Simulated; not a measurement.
Cu$_{3}$Pt on a mismatched substrate

All numbers below come from DFT PBEsol, scalar-relativistic, plane waves, PAW. Run with 420 eV cutoff, 14×14×14 k-mesh, Gaussian smearing of 0.10 eV, no spin polarisation.

The relaxed crystal:

```yaml
crystal:
  lattice:
    - [3.66650, 0.00000, 0.00000]
    - [0.00000, 3.66650, 0.00000]
    - [0.00000, 0.00000, 3.66650]
  atoms:
    - { symbol: Cu, position: [0.00000, 0.50000, 0.50000] }
    - { symbol: Cu, position: [0.50000, 0.00000, 0.50000] }
    - { symbol: Cu, position: [0.50000, 0.50000, 0.00000] }
    - { symbol: Pt, position: [0.00000, 0.00000, 0.00000] }
```

The a-b plane is strained alike in both directions, as on a substrate, while c and the atoms relax within the symmetry that the strain leaves. Stress is positive in compression; energies are free energies at the smearing used, per atom. In a metal the modulus and the response of c depend on the k mesh and the smearing, and in simple metals such as Al they can be off by tens of per cent.

Spin–orbit coupling is left out, which can shift energies with elements as heavy as these.

```csv
strain (%),c (Å),σ in plane (GPa),ΔE (meV/atom)
-6.0,3.9577,18.35,70.92
-4.0,3.8666,10.08,27.16
-2.0,3.7716,4.02,5.86
+0.0,3.6665,0.08,0.00
+2.0,3.5608,-2.78,4.50
+4.0,3.4496,-4.42,15.59
+6.0,3.3351,-5.15,30.39
```

Problem. Get the biaxial modulus twice, from the stresses and from the energies of the innermost pair.

Solution. From stress: M = −Δσ/Δε = (4.02 − (-2.78)) / 0.040 = 170 GPa. Two in-plane directions each store σε/2, so the energy density is Mε²: M = (mean ΔE)/(V ε²) = 5.18 meV / (12.322 Å³ × 0.020²) × 0.16022 GPa Å³/meV = 168 GPa. The two agree.

Problem. How well does Mε², with M from the stresses, predict the outermost points?

Solution. 47.1 meV predicted against 70.9 computed at -6.0 %; 47.1 meV predicted against 30.4 computed at +6.0 %. Compression costs more than stretching, the usual sign of bonds that stiffen as they shorten.

Problem. How does c respond, and up to what thickness can a film with 1 % or 2 % misfit stay coherent on a thick substrate?

Solution. c answers with ε_c = −1.44 ε. In an isotropic solid that ratio is 2ν/(1 − ν), so ν = r/(2 + r) = 0.42. A film of thickness h stores Mε²h per area, 17.0 mJ/m² per nm at 1 %. The Matthews–Blakeslee balance for pure edge misfit dislocations, h = b/(8πf(1 + ν)) × (ln(h/b) + 1), with b taken as the in-plane vector a = 3.67 Å, solved by iteration, gives 3.3 nm at f = 1 % and 1.1 nm at 2 %. This is an isotropic estimate in which the moduli cancel; the real Burgers vector, glide system, anisotropy and slow kinetics can shift it by a factor of a few, mostly upward.

Wall time of the runs with 4 atoms in the input, where recorded: PBEsol single point, 16 s on one thread of Arm Neoverse V1; PBEsol cell relaxation (6 runs), 2.8 to 4.4 min each on one thread of Intel Xeon Platinum 8259CL (Skylake/Cascade Lake). Launch command: `dft run input.yaml --threads 1 --pin off --max-ram 2560MiB --backend cpu --events-out ev --progress --plain --runs-dir out`. This isn't a like-for-like benchmark. The hosts were shared with other jobs. The program was a development build.
